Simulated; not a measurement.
## SrO: the effect of functional

SrO:

```
Sr O
1.0
     3.55329    0.00000    0.00000
    -1.77664    3.07724    0.00000
     0.00000    0.00000    6.21730
Sr O
2 2
Cartesian
  1.7766 1.0257 4.6630
  0.0000 2.0515 1.5543
  0.0000 0.0000 3.1087
  0.0000 0.0000 0.0000
```

Measurements of this composition are mostly on another form, of space group No. 225.

Alike in all runs:

```yaml
Program: an electronic-structure code
Task: band structure
Potentials_or_basis: all-electron LAPW, scalar-relativistic
Basis_error_allowed: 0.002 eV/atom
k_mesh: 9 × 9 × 5
Occupations: fermi-dirac, width 0.05 eV
Spin: no spin polarisation
```

```csv
functional,cutoff,gap on the mesh (eV),pressure (GPa)
LDA,198 eV (chosen from the basis error),2.87,-5.6
PBEsol,199 eV (chosen from the basis error),2.94,-2.4
r2SCAN,199 eV (chosen from the basis error),?,?
```

**Question.** What does the run with functional r2SCAN give?

**Answer.** gap on the mesh 3.56 eV; pressure -0.4 GPa.

Runs at the PBE level aren't shown here.

Wall time of the runs with 4 atoms in the input: LDA band structure, 13 s; PBEsol band structure, 13 s; r2SCAN band structure, 14 s. They ran on 2 threads of Intel Xeon Platinum 8488C (Sapphire Rapids). Each time covers all that its run computed. The hosts were shared with other jobs. The program was a development build.
